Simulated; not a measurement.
# NiTe2 (Melonite): the cost of one run

Program: an electronic-structure code. Level of theory: DFT r²SCAN, scalar-relativistic, plane waves, PAW. These are calculated values, not measurements.

The COD entry's cell or inner coordinates are ideal or old and differ from later refinements, so a difference from it is no clean test against experiment.

The runs add the D3(BJ) dispersion term to the functional named.

## (1) The system as given

It takes space group P-3m1 (No. 164, trigonal). The conventional cell has a = 3.847 Å, b = 3.847 Å, c = 5.255 Å, α = 90.00°, β = 90.00°, γ = 120.00°. Around Ni (site symmetry -3m) lie 6 Te at 2.57 Å. Te (site symmetry 3m) has 3 Ni at 2.57 Å as nearest neighbours.

Structure file:

```xyz
3
Lattice="3.8472 0.0000 0.0000 -1.9236 3.3317 0.0000 0.0000 0.0000 5.2546" Properties=species:S:1:pos:R:3 pbc="T T T"
Ni    0.0000    0.0000    0.0000
Te    0.0000    2.2212    1.2971
Te    1.9236    1.1106    3.9575
```

This cell comes from an earlier session at r²SCAN: 22.451 Å³/atom at 0.00 GPa, on a 10×10×6 mesh.

## (2) Field gradients and densities at the nuclei

input.yaml

```yaml
crystal:
  lattice:
    - [3.847150027, 0.0, 0.0]
    - [-1.9235750135, 3.3317296556, 0.0]
    - [0.0, 0.0, 5.2546143578]
  atoms:
    - { symbol: Ni, position: [0.0, 0.0, 0.0] }
    - { symbol: Te, position: [0.3333333333, 0.6666666667, 0.246851958] }
    - { symbol: Te, position: [0.6666666667, 0.3333333333, 0.753148042] }
basis:
  ecutwfc: 500
  ecutrho_ratio: 4
kpoints:
  mp_grid: { grid: [10, 10, 6] }
hamiltonian:
  xc: r2scan
  dispersion: d3bj
scf:
  occupations: { method: gaussian, width: 0.05 }
output:
  forces: true
  stress: true
  eigenvalues: true
  efg: { contact_densities: true, quadrupole_moments_barn: { Ni: 0.162 } }
```

Run with:

```console
$ dft run input.yaml --threads 4 --pin off --max-ram 10240MiB --backend cpu --events-out ev --progress --plain --runs-dir out
```

**Question.** How long does this run take on 4 threads of Arm Neoverse N1, shared host, and how much memory does it need?

About 11 s, with a peak of 0.64 GiB.
